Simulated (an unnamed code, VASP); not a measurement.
Two plane-wave programs on CaF2

```
Ca F
1.0
     0.00000    2.88329    2.45080
     2.88329    0.00000    2.45080
     2.88329    2.88329    0.00000
Ca F
1 2
Direct
  0.00000 0.00000 0.00000
  0.25000 0.25000 0.25000
  0.75000 0.75000 0.75000
```

Alike in both runs: task single point; functional PBEsol; k mesh 8 × 8 × 8; occupations gaussian, width 0.05 eV; no spin polarisation.

|  | VASP | unnamed code |
| --- | --- | --- |
| version | VASP 6.6.1 | unnamed code |
| potentials or method | VASP PAW PBE potentials, release 64 (Ca_sv, F) | scalar-relativistic, plane waves, PAW |
| plane-wave cutoff (eV) | 520 | 420 |
| valence electrons in the cell | 24 | 24 |

The unnamed code gave:

```
gap on the k mesh at the Fermi level (eV)       : 5.93
least direct gap on the mesh (eV)               : 6.08
pressure (GPa)                                  : -1.6
largest component of the traceless stress (GPa) : 13.26
```

Q: Which values does VASP return?

A: gap on the k mesh at the Fermi level (eV): 5.91; least direct gap on the mesh (eV): 6.05; pressure (GPa): -1.4; largest component of the traceless stress (GPa): 13.16.

The functional is the same, so the differences come from potentials, cutoffs and numerics.

Caveats: the PAW data sets were made with another functional, which shifts forces and pressure a little (VASP). Expect the measured gap to be larger: semilocal functionals such as PBEsol lack the derivative discontinuity. A k mesh can miss the band edges.

Time and hardware:

- unnamed code: 1.7 s of wall time on 1 thread (processor not recorded), started by `dft run input.yaml --threads 1 --pin off --max-ram 1228MiB --backend cpu --events-out ev --progress --plain --runs-dir out`.

Each run was timed once on a host shared with other jobs, which can slow it. A time includes anything else that the run computed. The unnamed code was a development build.
